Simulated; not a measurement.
Runs of the program on TiTeSe. It takes space group P3m1 (No. 156, trigonal). Conventional cell: a = 3.685 Å, b = 3.685 Å, c = 6.635 Å, α = 90.00°, β = 90.00°, γ = 120.00°. Te (site symmetry 3m) is surrounded by 3 Ti at 2.79 Å. Around Se (site symmetry 3m) lie 3 Ti at 2.54 Å. Ti (site symmetry 3m) is surrounded by 3 Se at 2.54 Å and 3 Te at 2.79 Å. The cell comes from a database or a generator and needn't be the stable form of this composition.

```tsv
level	cutoff (eV)	gap on the mesh (eV)	pressure (GPa)	relaxed volume (Å³/atom)
LDA	420	none	0.0	(b)
r2SCAN	500	none	0.0	26.01
RPBE	420	none	0.0	33.25
BLYP	420	none	0.0	40.57
revPBE	420	none	0.0	35.82
PBEsol	420	none	0.0	(a)
```

Alike in all rows: task relaxation of cell and atoms; potentials or basis built-in PAW; no spin polarisation; cell relaxed; k mesh 8 × 8 × 4; smearing fermi-dirac 0.05 eV.

Task: Estimate the missing entries.

Result: (a) 23.36; (b) 22.42.

Caveats: the plane-wave basis is chosen anew once the cell has moved, so the energies of steps on either side of that aren't comparable; the PAW data sets come from PBE, with cores solved anew for the run's functional, which leaves a small shift of forces and pressure; the volume moved by over 15 % (some runs); this functional lacks dispersion, which binds the layers, so the pressure and a relaxed spacing across them are unreliable, and here the layers came unbound (some runs); this functional lacks dispersion, which binds the layers, so the pressure and a relaxed spacing across them are unreliable (some runs).

A k mesh can miss the band edges, and the runs leave out spin-orbit coupling on Se, Te.

A gap of «none» marks a metal or a gap under the smearing width.

Runs at the PBE level aren't shown here.

Wall-clock times with 3 atoms in the input: r2SCAN cell relaxation, 76 s; LDA cell relaxation, 1.7 min; PBEsol cell relaxation, 1.9 min; RPBE cell relaxation, 2.5 min; revPBE cell relaxation, 4.1 min; BLYP cell relaxation, 6 min. They ran on 2 threads of Intel Xeon at 2.5 GHz (Skylake/Cascade Lake). Launch command: `dft run input.yaml --threads 2 --pin off --max-ram 5632MiB --backend cpu --events-out ev --progress --plain --runs-dir out`. Each time covers all that its run computed. The hosts were shared, and the program was a development build.
